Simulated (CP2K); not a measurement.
HfB2:

```
Hf B
1.0
     3.14000    0.00000    0.00000
    -1.57000    2.71932    0.00000
     0.00000    0.00000    3.48000
Hf B
1 2
Direct
  0.00000 0.00000 0.00000
  0.66667 0.33333 0.50000
  0.33333 0.66667 0.50000
```

Program: CP2K 2026.2. Alike in all runs: task band structure; no spin polarisation; cell as given; k mesh 10 × 10 × 8.

**Question.** Order these runs on this cell by their pressure, lowest first.
A. level PBE; potentials or basis POTENTIAL_UZH Hf GTH-PBE-q12, B GTH-PBE-q3; TZVP-MOLOPT-PBE-GTH basis; smearing fermi-dirac 0.05 eV; NGRIDS 5; points a segment of the path (NPOINTS) 8; bands added on the path 4; CUTOFF of the grids 450 Ry
B. level r2SCAN; potentials or basis POTENTIAL_UZH Hf GTH-SCAN-q12, B GTH-SCAN-q3; TZVP-MOLOPT-SCAN-GTH basis; smearing fermi-dirac 0.01 eV; NGRIDS 4; points a segment of the path (NPOINTS) 10; bands added on the path 6; CUTOFF of the grids 675 Ry
C. level LDA; potentials or basis GTH_POTENTIALS Hf GTH-PADE-q12, B GTH-PADE-q3; TZVP-MOLOPT-PBE-GTH basis; smearing fermi-dirac 0.05 eV; NGRIDS 4; points a segment of the path (NPOINTS) 10; bands added on the path 2; CUTOFF of the grids 450 Ry

**Answer.** C (-92.1 GPa), B (-4.7 GPa), A (-0.2 GPa).

Caveats: the basis of atomic orbitals isn't converged, which shifts pressures, moduli and gaps; the pressure on the cell as given is tens of GPa (some runs).

Wall-clock times with 3 atoms in the input: PBE band structure, 88 s; LDA band structure, 89 s; r2SCAN band structure, 4.6 min. They ran on one thread of Arm Neoverse V1. Launch command: `OMP_NUM_THREADS=1 cp2k.psmp -i hfb2_bands.inp -o hfb2_bands.out`. The times give a sense of scale, and aren't a controlled comparison. The hosts were shared with other jobs, which can slow a run.
